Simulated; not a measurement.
# HgO (P3_121), random displacements

The calculation used an electronic-structure code, DFT PBEsol, scalar-relativistic, plane waves, PAW. Settings: plane waves to 420 eV, k-mesh 9×9×4 (Γ-centred), Gaussian smearing 0.05 eV. Spin–orbit coupling is left out, which matters for the heavy elements here. No spin polarisation. Energies are free energies at this smearing, counted from the undisturbed cell; pressure is positive in compression.

The starting cell (as given, not relaxed at this level; this form isn't the usual structure):

```yaml
crystal:
  lattice:
    - [3.61499, 0.00000, 0.00000]
    - [-1.80749, 3.13067, 0.00000]
    - [0.00000, 0.00000, 8.83537]
  atoms:
    - { symbol: Hg, position: [0.24027, 0.24027, 0.50000] }
    - { symbol: Hg, position: [0.00000, 0.75973, 0.16667] }
    - { symbol: Hg, position: [0.75973, 0.00000, 0.83333] }
    - { symbol: O, position: [0.54061, 0.54061, 0.00000] }
    - { symbol: O, position: [0.00000, 0.45939, 0.66667] }
    - { symbol: O, position: [0.45939, 0.00000, 0.33333] }
```

The atoms are displaced (Å, in the unstrained cell):

| atom | ux | uy | uz |
| --- | --- | --- | --- |
| Hg1 | -0.061 | 0.052 | -0.189 |
| Hg2 | 0.058 | -0.021 | 0.068 |
| Hg3 | -0.006 | -0.021 | 0.197 |
| O4 | 0.009 | -0.047 | 0.115 |
| O5 | 0.002 | -0.086 | -0.079 |
| O6 | -0.002 | 0.122 | -0.112 |

The cell is not strained.

What are the energy change, the stress and the forces?

ΔE = 79.7 meV/atom; stress (xx, yy, zz, yz, xz, xy; compression positive) (0.77, -0.21, -3.03, 3.02, 2.11, 0.64) GPa; gap on the mesh 1.01 eV.
| atom | Fx (eV/Å) | Fy | Fz |
| --- | --- | --- | --- |
| Hg1 | -0.35 | 0.07 | 1.96 |
| Hg2 | -0.95 | -0.59 | -1.34 |
| Hg3 | 0.10 | 0.99 | -2.39 |
| O4 | 0.25 | -0.17 | 0.45 |
| O5 | 0.09 | -0.66 | 0.77 |
| O6 | 0.87 | 0.37 | 0.55 |

Run times: of two timed runs behind this (PBEsol single point; inputs of 6 atoms), the shorter took 13 s of wall time and the longer 57 s, on 2 threads (processor not recorded). Launch command: `dft run input.yaml --threads 2 --pin off --max-ram 2560MiB --backend cpu --events-out ev --progress --plain --runs-dir out`. The program was a development build.
